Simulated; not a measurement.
**Pressure against volume: CaPd**

```xyz
2
Lattice="3.5057 0.0000 0.0000 0.0000 3.5057 0.0000 0.0000 0.0000 3.5057" Properties=species:S:1:pos:R:3 pbc="T T T"
Ca    0.0000    0.0000    0.0000
Pd    1.7528    1.7528    1.7528
```

The cell is the one relaxed in the Materials Project (mp-213), not relaxed further here; entries there can be hypothetical.

Spin polarisation is left out, and whether a magnetic state lies lower isn't shown here.

All numbers are computed: DFT, PBEsol, all-electron LAPW, scalar-relativistic; DFT, PBEsol, PAW with the program's default frozen-core files, scalar-relativistic.

For LAPW: a Γ-centred 12×12×12 k mesh, Fermi–Dirac smearing of 0.05 eV, basis error target 0.25 meV/atom, no spin polarisation. PAW takes a cutoff of 420 eV at this cell (files made with PBE, cores remade for this functional). The runs share mesh, smearing and spin set-up. Plane-wave (PAW) pressures include the program's estimate of the Pulay term.

The cell above is scaled evenly, with fractional coordinates and shape held.

```
V/V(cell)  V (Å³/atom)  P, LAPW (GPa)  P, PAW (GPa)
   0.9405       20.260           1.97          1.99
   0.9700       20.896          -0.12         -0.10
   1.0000       21.542          -1.93         -1.91
   1.0300       22.188              ?             ?
   1.0600       22.835          -4.74         -4.73
```

(1) Fill in the row V/V(cell) = 1.0300.

(2) What do Birch–Murnaghan fits to the pressures give?

## Answers

(1) P, LAPW (GPa) = -3.45, P, PAW (GPa) = -3.43.

(2) LAPW: V0 = 20.86 Å³/atom, B0 = 64 GPa, B0′ = 4.4; PAW: V0 = 20.86 Å³/atom, B0 = 64 GPa, B0′ = 4.4.

Run times: 10 timed runs behind this (inputs of 2 atoms) took 4.5 to 30 s of wall time each (median 17 s), on one thread of Arm Neoverse V1. Launch command: `dft run input.yaml --threads 1 --pin off --max-ram 2048MiB --backend cpu --events-out ev --progress --plain --runs-dir out`. The hosts were shared with other jobs. The program was a development build.
